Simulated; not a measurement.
Runs of the program on SnPt. It takes space group P6_3/mmc (No. 194, hexagonal). Conventional cell: a = 4.101 Å, b = 4.101 Å, c = 5.441 Å, α = 90.00°, β = 90.00°, γ = 120.00°. Around Pt (site symmetry -3m) lie 2 Pt at 2.72 Å and 6 Sn at 2.73 Å. Sn (site symmetry -6m2) is surrounded by 6 Pt at 2.73 Å.

```csv
task,level,potentials or basis,k mesh,cutoff (eV),basis error allowed,pressure (GPa),V0 of scaled cells (Å³/atom),B0 (GPa)
band structure,PBEsol,"all-electron LAPW, scalar-relativistic",6 × 6 × 4,262,0.002 eV/atom,(b),-,-
band structure,PBEsol,"all-electron LAPW, inner shells corrected to Dirac's equation",8 × 8 × 5,262,0.002 eV/atom,1.6,-,-
band structure,PBEsol,"all-electron LAPW, scalar-relativistic",8 × 8 × 5,262,0.002 eV/atom,1.6,-,-
band structure,PBEsol,all-electron PAW datasets made for the crystal,8 × 8 × 5,280,-,1.6,-,-
equation of state,PBEsol,"all-electron LAPW, scalar-relativistic",8 × 8 × 5,-,0.002 eV/atom,-,20.02,149
band structure,PBEsol,"all-electron LAPW, non-relativistic",8 × 8 × 5,262,0.002 eV/atom,(a),-,-
equation of state,LDA,"all-electron LAPW, scalar-relativistic",8 × 8 × 5,-,0.002 eV/atom,-,19.59,159
band structure,LDA,"all-electron LAPW, scalar-relativistic",8 × 8 × 5,262,0.002 eV/atom,-1.7,-,-
```

Alike in all rows: no spin polarisation; cell as given; smearing fermi-dirac 0.05 eV.

Question: Fill in the values left out.

Answer: (a) 15.2; (b) 1.5.

Caveats: the cell was scaled at fixed shape and fractional positions, which overstates the stiffness of a crystal with free parameters, most of all of layers and chains (some runs); the k mesh is thin for a metal, which can move the energy by tens of meV per atom (some runs); relativity is left out, which matters for the heavier elements (some runs).

Not every run made on this cell is shown here.

Wall times with 4 atoms in the input: LDA band structure, 31 s; PBEsol band structure (5 runs), 20 to 34 s each; LDA equation of state, 91 s; PBEsol equation of state, 95 s. They ran on 2 threads of Arm Neoverse V2 or Intel Xeon 6975P-C (Granite Rapids). This isn't a like-for-like benchmark. The hosts were shared with other jobs. The program was a development build.
